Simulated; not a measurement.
A 5-atom cell of NaMgF3 (Pm-3m) from a materials database, relaxed with r2SCAN, was run under altered settings. All numbers are computed, without spin polarisation but where a row says otherwise.

```yaml
crystal:
  lattice:
    - [3.88688, 0.00000, 0.00000]
    - [0.00000, 3.88688, 0.00000]
    - [0.00000, 0.00000, 3.88688]
  atoms:
    - { symbol: Na, position: [0.00000, 0.00000, 0.00000] }
    - { symbol: Mg, position: [0.50000, 0.50000, 0.50000] }
    - { symbol: F, position: [0.50000, 0.50000, 0.00000] }
    - { symbol: F, position: [0.50000, 0.00000, 0.50000] }
    - { symbol: F, position: [0.00000, 0.50000, 0.50000] }
```

The base run's other keys:
```yaml
kpoints:
  mp_grid: { grid: [4, 4, 4] }
hamiltonian:
  xc: hse06
scf:
  occupations: { method: fixed }
  n_extra_bands: 5
```

It takes 12 iterations with 1189 plane waves at 420 eV and 10 k points, and leaves a mean stress of +1.20 GPa. The gap over this mesh is 8.353 eV. It ran on 4 threads of Arm Neoverse N1, with other jobs on the host.

Outcomes, with energy and stress as changes against the base:
```tsv
setting	outcome	ΔF (meV/atom)	Δ mean stress (GPa)	gap on the mesh (eV)	iterations	wall time
PBE hybrid, exx coeff 0.4, omega 0.3 1/Å	converged	–	-1.6	9.248	15	12 s
scf.exx.max_outer_iter: 2	converged	0.0	0.0	8.353	15	10 s
scf.convergence.dr2_threshold: 1e-12	converged	0.0	0.0	8.353	18	11 s
```
A dash marks a value that wasn't obtained or can't be compared. Stress is positive in compression. The base took 10 s.

- PBE hybrid, exx coeff 0.4, omega 0.3 1/Å. That is 40 % exact exchange, screened with ω = 0.3 1/Å, against HSE06's 25 % screened at 0.208 1/Å. The mean stress moves by -1.6 GPa and the gap on the mesh by +0.894 eV (to 9.248). Totals of different functionals aren't comparable.

Within 1 meV an atom, 0.1 GPa and 0.005 eV of the base stay: scf.exx.max_outer_iter: 2; scf.convergence.dr2_threshold: 1e-12.

The program warns that its thresholds are loose for a hybrid's stress.

The meshes of the hybrids are coarse, so their gaps aren't converged to the digits shown.
